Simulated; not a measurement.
Runs of the program on Cu3N. Symmetry: Pm-3m, No. 221, cubic system. Conventional cell: a = 3.807 Å, b = 3.807 Å, c = 3.807 Å, α = 90.00°, β = 90.00°, γ = 90.00°. Cu (site symmetry 4/mmm) is surrounded by 2 N at 1.90 Å. N (site symmetry m-3m) has 6 Cu at 1.90 Å as nearest neighbours.

```csv
task,level,cell,smearing,broadening,points for each segment of the path,gap on the mesh (eV),pressure (GPa),relaxed volume (Å³/atom)
optical spectrum,PBEsol+D4,as given,gaussian 0.1 eV,0.05 eV,-,0.94,-,-
relaxation of cell and atoms,LDA,relaxed,fermi-dirac 0.05 eV,-,-,(b),0.0,12.87
band structure,RPBE,as given,fermi-dirac 0.05 eV,-,14,-,5.7,-
relaxation of cell and atoms,PBE,relaxed,fermi-dirac 0.05 eV,-,-,(a),0.0,14.00
relaxation of cell and atoms,RPBE,relaxed,fermi-dirac 0.05 eV,-,-,1.06,0.0,(c)
```

Alike in all rows: potentials or basis built-in PAW; no spin polarisation; k mesh 7 × 7 × 7; cutoff (eV) 420.

Task: Estimate the missing entries.

Result: (a) 1.00; (b) 0.88; (c) 14.49.

Caveats: odd divisions of the mesh miss points on the zone boundary, where band edges often lie, so the gap on the mesh can be too wide (some runs); the PAW data sets come from PBE, with cores solved anew for the run's functional, which leaves a small shift of forces and pressure (some runs); the plane-wave basis is chosen anew once the cell has moved, so the energies of steps on either side of that aren't comparable (some runs); spectra need much finer meshes, so this one isn't converged (some runs); independent-particle spectra lack excitons (some runs).

A k mesh can miss the band edges.

Run times: 5 timed runs behind this (inputs of 4 atoms) needed 9.1 to 87 s of wall time each (median 16 s), on 2 threads of Intel Xeon at 2.5 GHz (Skylake/Cascade Lake). Of these: RPBE band structure, 9.1 s; PBE cell relaxation, 11 s; LDA cell relaxation, 16 s; RPBE cell relaxation, 17 s. This isn't a like-for-like benchmark. The hosts were shared, and the program was a development build.
